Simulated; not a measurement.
# ZrO2 (Fm-3m): further runs, part 2 of 2

Earlier steps stand in the parts before.

## (3) Born charges and dielectric tensor, PBEsol

input.yaml

```yaml
crystal:
  lattice:
    - [0.0, 2.5450727058, 2.5450727058]
    - [2.5450727058, 0.0, 2.5450727058]
    - [2.5450727058, 2.5450727058, 0.0]
  atoms:
    - { symbol: Zr, position: [0.0, 0.0, 0.0] }
    - { symbol: O, position: [0.75, 0.75, 0.75] }
    - { symbol: O, position: [0.25, 0.25, 0.25] }
hamiltonian:
  xc: pbesol
  pseudopotentials: { kind: paw }
kpoints:
  mp_grid: { grid: [9, 9, 9] }
scf:
  occupations: { method: fixed }
output:
  eigenvalues: true
dielectric:
  method: response
```

Potentials or basis: built-in PAW.

On the command line:

```
$ dft run input.yaml --threads 2 --pin off --max-ram 5632MiB --backend cpu --events-out ev --progress --plain --runs-dir out
```

Standard output:

```text
Warning: RAYON_NUM_THREADS=2 ignored (pool sized by the plan → 2); use --threads N
Engine: dft, aarch64-unknown-linux-gnu
Pseudopotentials: kind: paw
Pseudopotential: Zr, paw, valence charge 12, recommended cutoff 420 eV (normal), Zr.paw
Pseudopotential: O, paw, valence charge 6, recommended cutoff 420 eV (normal), O.paw
Functional definition: PBEsol
  exchange = pbesol_x
  correlation = pbesol_c
Crystal: 3 atoms, lattice volume = 32.971 Å³
Basis set: ecut = 420 eV, 645 PW (Γ), exchange–correlation on 50×50×50 points (8 copies of the dense FFT grid, shifted against one another)
Bands: 16, of which v1, the nominal top of the filled ones, is band 12 counted from 1 (11 counted from 0)
Symmetry: 48 space group operations
k-points: 75 of 729 (irreducible under 8 space group operations, time reversal used)
Non-local potential: Zr, projectors of the file, l = 0: 3, l = 1: 2, l = 2: 2, l = 3: 2
Non-local potential: O, projectors of the file, l = 0: 2, l = 1: 2, l = 2: 1
PAW form: soft (Blöchl's): semilocal exchange-correlation on the pseudo side does not see the compensation charge
PAW frozen core: Zr, regenerated for the run's functional, and the local potential with it (the file was generated under x = pbe(κ = 0.804, μ = 0.2195149727645171), c = pbe(β = 0.06672455060314922))
PAW frozen core: O, regenerated for the run's functional, and the local potential with it (the file was generated under x = pbe(κ = 0.804, μ = 0.2195149727645171), c = pbe(β = 0.06672455060314922))
PAW one-centre angular grid: Zr, 590 points (default); XC on 64 Gauss nodes
PAW one-centre angular grid: O, 110 points (default); XC on 64 Gauss nodes
Initial density: superposition of atomic densities (neutral atoms: chi_scale 0, normalization atom), corrected by the library's trained network
Initial wavefunctions: pseudopotential atomic-orbital guess
Functional: x = pbesol(κ = 0.804, μ = 0.12345679012345678), c = pbesol(β = 0.046)
SCF iter   1: F=—  HF=-5255.640902 eV  |F-HF|=—  |Δ(HF+E_count)|=         —  Δρ=1.65e-2  dr2=7.23e-2  ethr=1.77e-3  ⟨swp⟩=4.0  Hψ=5247  notcnv=0  defer=150
preconditioner: auto → none  [insulator: Δε(μ)=3.137 eV  Ē_g=17.114 eV  n_scr=14 (ndim 8)  ℏωp=30.3 eV  f_vac=0.022  ε∞_Penn≈4.1]
SCF iter   2: F=—  HF=-5255.632260 eV  |F-HF|=—  |Δ(HF+E_count)|=   8.64e-3  Δρ=1.15e-2  dr2=3.82e-2  ethr=3.01e-4  ⟨swp⟩=2.0  Hψ=2517  notcnv=0  defer=150
SCF iter   3: F=—  HF=-5255.622365 eV  |F-HF|=—  |Δ(HF+E_count)|=   9.89e-3  Δρ=1.38e-3  dr2=4.33e-4  ethr=1.59e-4  ⟨swp⟩=2.0  Hψ=1812  notcnv=0  defer=150
SCF iter   4: F=—  HF=-5255.622304 eV  |F-HF|=—  |Δ(HF+E_count)|=   6.16e-5  Δρ=3.64e-4  dr2=1.55e-5  ethr=1.80e-6  ⟨swp⟩=2.0  Hψ=2211  notcnv=0  defer=150
SCF iter   5: F=—  HF=-5255.622307 eV  |F-HF|=—  |Δ(HF+E_count)|=   3.87e-6  Δρ=4.63e-5  dr2=7.09e-7  ethr=6.47e-8  ⟨swp⟩=2.7  Hψ=2127  notcnv=0
SCF iter   6: F=—  HF=-5255.622307 eV  |F-HF|=—  |Δ(HF+E_count)|=   1.67e-8  Δρ=5.03e-6  dr2=3.66e-9  ethr=2.96e-9  ⟨swp⟩=2.7  Hψ=2129  notcnv=0
SCF iter   7: F=-5255.622307 eV  HF=-5255.622307 eV  |F-HF|=1.46e-11  |Δ(HF+E_count)|=   3.89e-9  Δρ=4.84e-7  dr2=4.19e-11  ethr=1.00e-12  ⟨swp⟩=2.4  Hψ=4986  notcnv=0
SCF 1 converged in 7 iterations: F = -5255.622307 eV  dr2 = 4.19e-11
NSCF: frozen V_eff on 5 k-points
DFPT response loops at Γ: preconditioner auto → none (the input reference at scf.mixing.eps_inf says where Resta's filter doesn't serve); β = 0.50; Broyden in place of MSR1
SCF converged after 7 iterations
Free energy (F): -5255.622307 eV
Harris-Foulkes:  -5255.622307 eV  (|F-HF|=1.46e-11)
Internal energy: -5255.622307 eV  (E = F + TS)
E sigma→0 (E₀):  -5255.622307 eV
Fermi energy:    11.962327 eV
--- Per-component energies (eV) ---
  E_band       = -63.453058
  E_kinetic    = 685.770347
  E_local      = -1138.207918  (includes V_loc(G=0)·N_el)
  E_nonlocal   = 173.378843
  E_hartree    = 373.563750
  E_xc         = -308.582527
  E_vxc        = -380.526277  (∫ρ·V_xc dr)
  E_paw        = -3203.339792  (= ΣΔE_a)
  E_vpaw       = -151.000362  (= ΣTr[D̂ρ^β])
  E_aug_tail   = 0.005006  (compensation charges beyond the density's cutoff)
  E_ewald      = -1838.446312
  E_core_change = 0.236296  (= ΣΔE_core)
  E_smearing   = -0.000000  (= −TS)
  E_closure    = 0.000000  (closes the sum)
  Σ components = -5255.622307   (vs F -5255.622307, Δ=0.00e0)
--- Band table (eV; the first three rows and the last of 75) ---
  k-point 0: bands = ["-35.9369", "-13.7943", "-13.7943", "-13.7943", "-6.1293", "-3.5144", "6.7299", "6.7299", "6.7299", "11.4713", "11.4713", "11.4713", "15.3009", "15.3009", "18.3820", "21.4070"]
  k-point 1: bands = ["-35.9313", "-13.8862", "-13.8028", "-13.8028", "-5.9513", "-3.6439", "6.8508", "6.8508", "7.0688", "11.1669", "11.2383", "11.2383", "15.5422", "15.5422", "18.7845", "20.9547"]
  k-point 2: bands = ["-35.9171", "-14.1054", "-13.8242", "-13.8242", "-5.5362", "-3.9062", "7.1613", "7.1613", "7.9081", "10.5186", "10.7903", "10.7903", "15.9467", "15.9467", "18.9060", "20.8244"]
  k-point 74: bands = ["-35.8740", "-14.3254", "-14.2135", "-13.9670", "-4.3995", "-4.3056", "7.0831", "7.5064", "9.3305", "9.7498", "10.7326", "11.6620", "16.3178", "16.5288", "18.2778", "18.4759"]
--- Dielectric response (ions clamped): 1 representative field direction + reference, on 75 of 729 k-points (Σ response iterations 7) ---
  k mesh reduced under 8 symmetry operations, with k and −k counted as one. Each operation leaves every solved perturbation unchanged. A smaller set is not considered because the run solves the response to a homogeneous field
  ε∞ (high-frequency dielectric tensor):
        5.866421    -0.000000    -0.000000
        0.000000     5.866421     0.000000
       -0.000000    -0.000000     5.866421
  Born effective charges Z* (e; rows j = field, columns β = displacement):
    site 0:
         5.74165   -0.00000    0.00000
         0.00000    5.74165    0.00000
         0.00000    0.00000    5.74165
    site 1:
        -2.87083    0.00000    0.00000
        -0.00000   -2.87083   -0.00000
         0.00000   -0.00000   -2.87083
    site 2:
        -2.87083    0.00000    0.00000
        -0.00000   -2.87083   -0.00000
         0.00000   -0.00000   -2.87083
  Z* charge neutrality: 2.186e-6 e pre-enforcement
  k-mesh period / interband length: 32.4 Å / 1.38 Å = 23.44 at k = (0.0000, 0.0000, 0.0000), direct gap 3.830 eV — 14 or more, which is no proof of convergence
```

Run time: 12 s. Hardware: 2 threads of Arm Neoverse N1, shared host; peak memory 0.4 GiB.

What came out:

| Item | Value |
| --- | --- |
| Free energy | -5255.6223 eV |
| Band gap on the k mesh | 3.34 eV, indirect (least direct gap 3.83 eV) |
| Electronic dielectric tensor (diagonal) | 5.87 |
| Born charges (mean of the diagonal) | Zr +5.74; O -2.87 e |

Levels at points of the mesh, in eV from the valence-band top:
```csv
k point,band 9,band 10,band 11,band 12,band 13,band 14,band 15,band 16
"(0.00, 0.00, 0.00)",-5.23,-0.49,-0.49,-0.49,3.34,3.34,6.42,9.44
```

Electronic dielectric tensor:
```
5.87 0.00 0.00
0.00 5.87 0.00
0.00 0.00 5.87
```

Born effective charge tensors (e):
atom 1, Zr
```
5.74 0.00 0.00
0.00 5.74 0.00
0.00 0.00 5.74
```
atom 2, O
```
-2.87  0.00  0.00
 0.00 -2.87  0.00
 0.00  0.00 -2.87
```
atom 3, O
```
-2.87  0.00  0.00
 0.00 -2.87  0.00
 0.00  0.00 -2.87
```

Caveat: odd divisions of the mesh miss points on the zone boundary, where band edges often lie, so the gap on the mesh can be too wide; the PAW data sets come from PBE, with cores solved anew for the run's functional, which leaves a small shift of forces and pressure.

## (4) Band structure, r2SCANh

input.yaml

```yaml
crystal:
  lattice:
    - [0.0, 2.5450727058, 2.5450727058]
    - [2.5450727058, 0.0, 2.5450727058]
    - [2.5450727058, 2.5450727058, 0.0]
  atoms:
    - { symbol: Zr, position: [0.0, 0.0, 0.0] }
    - { symbol: O, position: [0.75, 0.75, 0.75] }
    - { symbol: O, position: [0.25, 0.25, 0.25] }
hamiltonian:
  xc: r2scanh
  pseudopotentials: { kind: paw }
kpoints:
  mp_grid: { grid: [5, 5, 5] }
  band_path:
    path:
      - [[0.0, 0.0, 0.0], [0.5, 0.0, 0.5], [0.5, 0.25, 0.75], [0.375, 0.375, 0.75], [0.0, 0.0, 0.0], [0.5, 0.5, 0.5], [0.625, 0.25, 0.625], [0.5, 0.25, 0.75], [0.5, 0.5, 0.5], [0.375, 0.375, 0.75]]
      - [[0.625, 0.25, 0.625], [0.5, 0.0, 0.5]]
    npoints: 4
scf:
  occupations: { method: fermi_dirac, width: 0.05 }
  n_extra_bands: 7
output:
  forces: true
  stress: true
  eigenvalues: true
  fatbands: false
```

On the command line:

```
$ dft run input.yaml --threads 2 --pin off --max-ram 5632MiB --backend cpu --events-out ev --progress --plain --runs-dir out
```

Run time: 3.2 min. Hardware: 2 threads of Arm Neoverse V1, shared host; peak memory 0.93 GiB.

Results (log left out):

```
Free energy             : -5337.5187 eV
Pressure                : -2.0 GPa
Band gap on the k mesh  : 4.97 eV, indirect (least direct gap 5.33 eV)
Band gap along the path : 4.76 eV, indirect (least direct gap 5.15 eV)
```

Levels at the corners of the path, in eV from the valence-band top:
```tsv
point	band 9	band 10	band 11	band 12	band 13	band 14	band 15	band 16
Γ	-5.49	-0.57	-0.57	-0.57	4.76	4.76	7.98	10.98
X	-3.34	-1.57	-1.57	0.00	5.15	6.20	7.28	8.75
W	-2.51	-2.51	-1.42	-0.22	5.80	6.03	7.73	7.73
K	-3.24	-2.30	-1.27	-0.35	5.38	6.19	7.62	8.16
Γ	-5.49	-0.57	-0.57	-0.57	4.76	4.76	7.98	10.98
L	-2.68	-2.60	-1.74	-1.74	5.39	5.39	7.53	10.03
U	-3.24	-2.30	-1.27	-0.35	5.38	6.19	7.62	8.16
W	-2.51	-2.51	-1.42	-0.22	5.80	6.03	7.73	7.73
L	-2.68	-2.60	-1.74	-1.74	5.39	5.39	7.53	10.03
K	-3.24	-2.30	-1.27	-0.35	5.38	6.19	7.62	8.16
U	-3.24	-2.30	-1.27	-0.35	5.38	6.19	7.62	8.16
X	-3.34	-1.57	-1.57	0.00	5.15	6.20	7.28	8.75
```

Caveat: the k mesh is coarse (spacing up to 0.43 Å⁻¹), so the values aren't converged, least of all with exact exchange; the k mesh misses the band edges, so the gap on the mesh is wider than the one along the path; the PAW data sets come from PBE, with cores solved anew for the run's functional, which leaves a small shift of forces and pressure; the thresholds are loose for stress.

## (5) Band structure, r2SCAN50

Changes to input.yaml since step 4:

```diff
@@ -10,3 +10,3 @@
 hamiltonian:
-  xc: r2scanh
+  xc: r2scan50
   pseudopotentials: { kind: paw }
```

Potentials or basis: built-in PAW.

On the command line:

```
$ dft run input.yaml --threads 2 --pin off --max-ram 5632MiB --backend cpu --events-out ev --progress --plain --runs-dir out
```

Standard output:

```text
Warning: output.stress: scf.convergence.dr2_threshold = 1e-7 eV (the SCF's general default) is looser than the 3e-10 eV advised for a printed stress (1e-10 eV for each atom of the cell: 3). What an SCF threshold leaves in a stress goes as its square root, and in the free energy as the threshold itself, and one threshold admits the most on a small cell: of the crystals measured, under no hybrid functional and no lock of the moments, on runs that ended without the residual-converged pass, on stresses that held no estimate of that error, the worst erred by over 100 MPa in a component at 1e-7 eV an atom and by under 5 at 1e-10. Set scf.convergence.dr2_threshold to 3e-10 eV or tighter. The threshold is an SCF's pass mark: one that does not reach it within its budget of iterations ends unconverged, or closes short of it on a stop that the run arms, and scf.convergence.dr2_threshold's page says what that costs each kind of run
Warning: output.stress: scf.exx.energy_threshold = 1e-6 eV is looser than the 3e-8 eV advised for a stress under a hybrid functional (1e-8 eV for each atom of the cell: 3). Every SCF of the exchange loop can meet its threshold on dr2 while the loop round them stops early: no threshold on dr2 bounds what that leaves in the stress. Set scf.exx.energy_threshold to 3e-8 eV or tighter. The threshold is the loop's pass mark: a loop that does not reach it within its budget of cycles ends unconverged, and scf.exx.energy_threshold's page has the law
Warning: RAYON_NUM_THREADS=2 ignored (pool sized by the plan → 2); use --threads N
[... 106 lines left out ...]
  k-point 0: bands = ["-45.0289", "-19.7005", "-19.7005", "-19.7005", "-12.6889", "-9.8256", "3.1225", "3.1225", "3.1225", "8.5520", "8.5520", "8.5520", "17.6761", "17.6761", "20.5326", "24.4190", "24.4190", "24.4190", "28.8093"]
  k-point 1: bands = ["-45.0088", "-20.0801", "-19.7352", "-19.7352", "-12.0638", "-10.1818", "3.5463", "3.5463", "4.2530", "7.6328", "7.9643", "7.9643", "18.2575", "18.2575", "21.2189", "23.4584", "23.7833", "23.7833", "28.2850"]
  k-point 2: bands = ["-44.9761", "-20.6002", "-19.7909", "-19.7909", "-11.5916", "-10.1408", "4.2553", "4.2553", "5.9537", "6.4170", "7.2948", "7.2948", "18.4622", "18.4622", "20.4967", "23.3540", "23.3540", "23.5828", "28.5742"]
  k-point 9: bands = ["-44.9559", "-20.4948", "-20.2100", "-19.9080", "-10.7292", "-10.5691", "3.6113", "4.1807", "5.6969", "6.7548", "7.9442", "8.4383", "18.4977", "19.0679", "20.9341", "21.1829", "22.2250", "26.1028", "30.2615"]
```

bands.tsv:

```text
# k_distance	band_0	band_1	band_2	band_3	band_4	band_5	band_6	band_7	band_8	band_9	band_10	band_11	band_12	band_13	band_14	band_15	band_16	band_17	band_18
# fermi_ev = 13.376242
[... 58 lines left out ...]
7.705534	-58.327337	-34.089037	-33.400921	-33.307856	-24.468139	-23.514226	-10.846969	-8.119881	-7.916509	-6.081584	-5.777795	-4.240302	4.723202	6.009027	6.989055	8.241047	8.583685	14.212844	15.230347
7.814639	-58.327218	-34.130354	-33.341494	-33.317128	-24.532279	-23.459673	-10.992353	-7.994923	-7.941182	-5.916329	-5.838479	-4.179162	4.617932	6.021783	6.938450	8.427827	8.522955	14.618294	14.850862
7.923744	-58.327222	-34.144391	-33.320296	-33.320296	-24.555847	-23.440551	-11.042105	-7.949044	-7.949044	-5.859657	-5.859657	-4.160599	4.574079	6.026334	6.925364	8.502611	8.502611	14.709565	14.784901
```

Run time: 3.3 min. Hardware: 2 threads of Arm Neoverse V1, shared host; peak memory 0.93 GiB.

Results:

- Free energy: -5335.6142 eV
- Pressure: -8.8 GPa
- Band gap on the k mesh: 8.69 eV, indirect (least direct gap 9.12 eV)
- Band gap along the path: 8.46 eV, indirect (least direct gap 8.73 eV)

Levels at the corners of the path, in eV from the valence-band top:
```csv
point,band 10,band 11,band 12,band 13,band 14,band 15
Γ,-0.66,-0.66,-0.66,8.46,8.46,11.32
X,-1.70,-1.70,0.00,8.73,10.19,11.09
W,-2.82,-1.53,-0.24,9.50,9.94,11.55
K,-2.52,-1.42,-0.39,9.02,10.13,11.45
Γ,-0.66,-0.66,-0.66,8.46,8.46,11.32
L,-2.99,-2.00,-2.00,9.18,9.18,11.41
U,-2.52,-1.42,-0.39,9.02,10.13,11.45
W,-2.82,-1.53,-0.24,9.50,9.94,11.55
L,-2.99,-2.00,-2.00,9.18,9.18,11.41
K,-2.52,-1.42,-0.39,9.02,10.13,11.45
U,-2.52,-1.42,-0.39,9.02,10.13,11.45
X,-1.70,-1.70,0.00,8.73,10.19,11.09
```

Caveat: the k mesh is coarse (spacing up to 0.43 Å⁻¹), so the values aren't converged, least of all with exact exchange; the k mesh misses the band edges, so the gap on the mesh is wider than the one along the path; the PAW data sets come from PBE, with cores solved anew for the run's functional, which leaves a small shift of forces and pressure; the thresholds are loose for stress.

## (6) Summary

```csv
task,level,k mesh,cutoff (eV),smearing,atoms under strain,points for each segment of the path,mesh quality,gap on the mesh (eV),pressure (GPa)
elastic constants,PBEsol,7 × 7 × 7,420,fixed,clamped,-,not flagged,3.38,-3.8
Born charges and dielectric tensor,PBEsol,9 × 9 × 9,420,fixed,-,-,not flagged,3.34,-
band structure,r2SCANh,5 × 5 × 5,500,fermi-dirac 0.05 eV,-,4,coarse,4.97,-2.0
band structure,r2SCAN50,5 × 5 × 5,500,fermi-dirac 0.05 eV,-,4,coarse,8.69,-8.8
```

Alike in all rows: potentials or basis built-in PAW; no spin polarisation; cell as given.

Caveats: some runs use coarse meshes; the PAW data sets come from PBE, with cores solved anew for the run's functional, which leaves a small shift of forces and pressure; odd divisions of the mesh miss points on the zone boundary, where band edges often lie, so the gap on the mesh can be too wide (some runs); the k mesh misses the band edges, so the gap on the mesh is wider than the one along the path (some runs); the thresholds are loose for stress (some runs); the cell is more than 3 GPa from zero pressure, which shifts response properties (some runs).

Absolute energies hang on the potentials; compare differences alone.
